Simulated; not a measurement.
## Ta2C under changes of volume

One of the cells (13.774 Å³/atom); the others are scaled copies at fixed shape and fractional positions:

```
Ta C
1.0
     3.10590    0.00000    0.00000
    -1.55295    2.68979    0.00000
     0.00000    0.00000    4.94640
Ta C
2 1
Direct
  0.66667 0.33333 0.74799
  0.33333 0.66667 0.25201
  0.00000 0.00000 0.00000
```

```yaml
Program: an electronic-structure code
Functional: PBE
Potentials_or_basis: all-electron LAPW, scalar-relativistic
Cutoff: 343 eV (chosen from the basis error)
Basis_error_allowed: 0.001 eV/atom
k_mesh: 10 × 10 × 6
Occupations: fermi-dirac, width 0.05 eV
Spin: no spin polarisation
```

| volume (Å³/atom) | energy over the lowest point (meV/atom) | pressure (GPa) | largest force (eV/Å) |
| --- | --- | --- | --- |
| 12.948 | 72.15 | 24.2 | 0.789 |
| 13.223 | 37.04 | 16.8 | 0.576 |
| 13.499 | ? | ? | ? |
| 13.774 | 2.08 | 4.0 | 0.198 |
| 14.050 | 0.00 | -1.5 | 0.031 |
| 14.325 | 6.88 | -6.4 | 0.124 |
| 14.601 | 21.86 | -10.9 | 0.267 |

Question: What does the run at 13.499 Å³/atom give?

Answer: Energy over the lowest point 14.07 meV/atom; pressure 10.1 GPa; largest force 0.380 eV/Å.

Worked out: A Birch-Murnaghan fit of order 3 (a polynomial in V^(-2/3)) to the other rows has its minimum at 13.97 Å³/atom with B0 = V·E''(V) = 271 GPa and B' = 4.2 at fixed shape and positions, which overstates the stiffness. It gives 14.03 meV/atom at 13.499 Å³/atom, against the run's 14.07, and -dE/dV = 10.0 GPa, against 10.1.

Energies are extrapolated to zero smearing.

Cost: 7 timed runs behind this (PBE single point; inputs of 3 atoms) needed 10 to 11 s of wall time each (median 10 s), on 2 threads of AMD EPYC 9R45 (Zen 5). Launch command: `dft run input.yaml --threads 2 --pin off --max-ram 6144MiB --backend cpu --events-out ev --progress --plain --runs-dir out`. The hosts were shared with other jobs. The program was a development build.
